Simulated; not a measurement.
Ga₃Se: what symmetry allows forces and stress to be

```
CELL_PARAMETERS angstrom
4.62098 -0.09627 -0.09627
-0.09627 4.57554 0.26595
-0.09627 0.26595 4.57554
ATOMIC_POSITIONS crystal
Ga 0.95251 0.49094 0.49094
Ga 0.53486 0.00187 0.54638
Ga 0.53486 0.54638 0.00187
Se 0.97778 0.96080 0.96080
```

The calculation used DFT PBE, scalar-relativistic, plane waves, PAW.

Plane waves to 420 eV, a k mesh through Γ of 8×8×8 on the computed 4-atom cell and Gaussian smearing (0.10 eV); no spin polarisation.

This distorted cell has space group Cm, with 2 operations.

Without a calculation: in which directions can each atom feel a force?

A force must be left unchanged by every operation that keeps its atom in place, so it lies in the space that those operations leave fixed. Atoms that the group maps onto each other feel forces of one size.
```json
{"atom": "Ga1", "site symmetry": "m", "operations at the site": "2", "equivalent to atom": "1", "allowed force (Cartesian)": "in the plane normal to (0.00, 0.71, -0.71)"}
{"atom": "Ga2", "site symmetry": "1", "operations at the site": "1", "equivalent to atom": "2", "allowed force (Cartesian)": "any direction"}
{"atom": "Ga3", "site symmetry": "1", "operations at the site": "1", "equivalent to atom": "2", "allowed force (Cartesian)": "any direction"}
{"atom": "Se4", "site symmetry": "m", "operations at the site": "2", "equivalent to atom": "4", "allowed force (Cartesian)": "in the plane normal to (0.00, 0.71, -0.71)"}
```

That leaves 7 independent force components of 12, tied by 2 conditions that the forces sum to zero, so 5 remain. A relaxation in this cell that keeps the symmetry moves the atoms in these directions alone.

And the stress tensor?

It must be invariant under the point group, which leaves 4 independent components: yy = zz, xz = xy.

Do the computed values obey this?

Yes. Forces (eV/Å):
```
Ga1  0.403  0.078  0.078
Ga2 -0.378  0.161 -0.438
Ga3 -0.378 -0.438  0.161
Se4  0.353  0.199  0.199
```

Stress (GPa, compression positive, xx yy zz yz xz xy): -1.17 -0.85 -0.85 -1.20 1.01 1.01. The program imposes the same operations on density, forces and stress, so this confirms the analysis and is no independent test of the calculation.

Spin polarisation was left out, and a magnetic state may lie lower.

The PBE single point behind this (4 atoms in its input) took 36 s of wall time on one thread (processor not recorded). The program was a development build.
